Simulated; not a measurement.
Crystal: AlRu.

```
Ru Al
1.0
     2.99160    0.00000    0.00000
     0.00000    2.99160    0.00000
     0.00000    0.00000    2.99160
Ru Al
1 1
Direct
  0.50000 0.50000 0.50000
  0.00000 0.00000 0.00000
```

Base run:

| Quantity | Value |
| --- | --- |
| Program | unnamed code |
| Functional | PBE |
| Potentials or basis | all-electron LAPW, scalar-relativistic |
| Cutoff | 241 eV (chosen from the basis error) |
| Basis error allowed | 0.001 eV/atom |
| k mesh | 9 × 9 × 9 |
| Occupations | fermi-dirac, width 0.05 eV |
| Spin | no spin polarisation |

Its results: pressure 2.5 GPa.

After a change of settings the same cell gave: pressure -1.9 GPa. Which change was it?
A. functional from PBE to PBEsol
B. functional from PBE to r2SCAN
C. functional from PBE to LDA

B.

Timing: 4 timed runs behind this (inputs of 2 atoms) needed 11 to 25 s of wall time each, on one thread of AMD EPYC 7R43 (Zen 3) or Intel Xeon at 2.5 GHz (Skylake/Cascade Lake). The hosts were shared, so the times are rough. The program was a development build.
